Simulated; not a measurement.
Runs of the program on CuO. Symmetry: Cc, No. 9, monoclinic system. Conventional cell: a = 4.689 Å, b = 3.427 Å, c = 5.132 Å, α = 90.00°, β = 99.65°, γ = 90.00°. Cu (site symmetry 1) is surrounded by 4 O at 1.91 to 2.02 Å. O (site symmetry 1) has 4 Cu at 1.91 to 2.02 Å as nearest neighbours.

```tsv
task	level	U	cell	cutoff (eV)	points for each segment of the path	hubbard projectors	double counting	gap on the mesh (eV)	pressure (GPa)	largest force (eV/Å)
band structure	PBEsol+U	Cu d U = 4.5 eV	as given	420	14	ortho-atomic (the default)	fll (the default)	none	-0.6	0.78
density of states	PBEsol	-	as given	420	-	-	-	none	(b)	0.76
band structure	LDA	-	as given	420	14	-	-	none	-9.6	0.79
band structure	r2SCAN+U	Cu d U = 4.5 eV	as given	500	14	ortho-atomic (the default)	fll (the default)	none	(a)	0.80
relaxation of cell and atoms	BLYP	-	relaxed	420	-	-	-	none	0.0	-
```

Alike in all rows: potentials or basis built-in PAW; no spin polarisation; k mesh 10 × 10 × 5; smearing fermi-dirac 0.05 eV.

Q: Fill in the values left out.

A: (a) 0.6; (b) -2.7.

Caveats: the run has no spin polarisation; the PAW data sets come from PBE, with cores solved anew for the run's functional, which leaves a small shift of forces and pressure; semilocal functionals often make such compounds metallic where correlation or magnetic order opens a gap, which also shifts bond lengths (some runs); U without spin polarisation on a metal has little footing (some runs); the plane-wave basis is chosen anew once the cell has moved, so the energies of steps on either side of that aren't comparable (some runs).

A gap of «none» marks a metal or a gap under the smearing width.

Runs at the PBE level aren't shown here.

Cost: 5 timed runs behind this (inputs of 4 atoms) needed 15 s to 2.5 min of wall time each (median 28 s), on 2 threads of Arm Neoverse V1 or Arm Neoverse V2. For example: PBEsol+U band structure, 15 s; LDA band structure, 18 s; r2SCAN+U band structure, 40 s; BLYP cell relaxation, 2.5 min. Launch command: `dft run input.yaml --threads 2 --pin off --max-ram 5632MiB --backend cpu --events-out ev --progress --plain --runs-dir out`. This isn't a like-for-like benchmark. The hosts were shared, and the program was a development build.
